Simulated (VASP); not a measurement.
Crystal: CaHCl.

```
Ca Cl H
1.0
     3.85100    0.00000    0.00000
     0.00000    3.85100    0.00000
     0.00000    0.00000    6.86100
Ca Cl H
2 2 2
Direct
  0.50000 0.00000 0.85400
  0.00000 0.50000 0.14600
  0.50000 0.00000 0.30500
  0.00000 0.50000 0.69500
  0.50000 0.50000 0.00000
  0.00000 0.00000 0.00000
```

| Quantity | Value |
| --- | --- |
| Program | VASP 6.6.1 |
| Task | single point |
| Functional | PBE |
| Potentials or basis | VASP PAW PBE potentials, release 64 (Ca_sv, Cl, H) |
| Cutoff | 520 eV |
| k mesh | 7 × 7 × 4 |
| Occupations | fermi-dirac, width 0.05 eV |
| Spin | no spin polarisation |

On this cell: pressure 4.1 GPa; largest force 1.161 eV/Å; band gap on the k mesh 4.35 eV, direct.

The same run follows on a disturbed copy (atoms moved at random, drawn with an rms of 0.05 Å):

```
Ca Cl H
1.0
     3.85100    0.00000    0.00000
     0.00000    3.85100    0.00000
     0.00000    0.00000    6.86100
Ca Cl H
2 2 2
Direct
  0.50288 0.00441 0.85585
  0.99654 0.49444 0.15315
  0.49707 0.00394 0.30747
  0.00280 0.50629 0.69580
  0.50514 0.49754 0.00261
  0.99772 0.99650 0.00326
```

Task: What does the disturbed cell give?

Result: The energy moves by -6.3 meV/atom; pressure 3.9 GPa; largest force 1.129 eV/Å; band gap on the k mesh 4.30 eV, direct.

Forces in eV/Å, atoms in the order of the input:
```
Ca  -0.091 -0.139 -1.116
Ca   0.133  0.120  1.027
Cl   0.009 -0.056  0.487
Cl  -0.001 -0.045 -0.433
H   -0.112  0.097  0.025
H    0.062  0.023  0.011
```

Stress tensor (GPa, compression positive):
```
2.98 0.00 0.32
0.00 2.98 0.35
0.32 0.35 5.73
```

Caveats: an odd mesh through Γ misses points on the zone boundary, where band edges often lie; forces of over 1 eV/Å show positions far from the minimum, so gaps and moduli don't describe the material at rest (some runs).

Time and hardware: of two timed runs behind this (PBE single point; inputs of 6 atoms), the shorter took 1.7 min of wall time and the longer 5.3 min, on one MPI rank of Intel Xeon Platinum 8375C (Ice Lake). Launch command: `mpirun -np 1 vasp_std > vasp.out`. The hosts were shared with other jobs, which can slow a run.
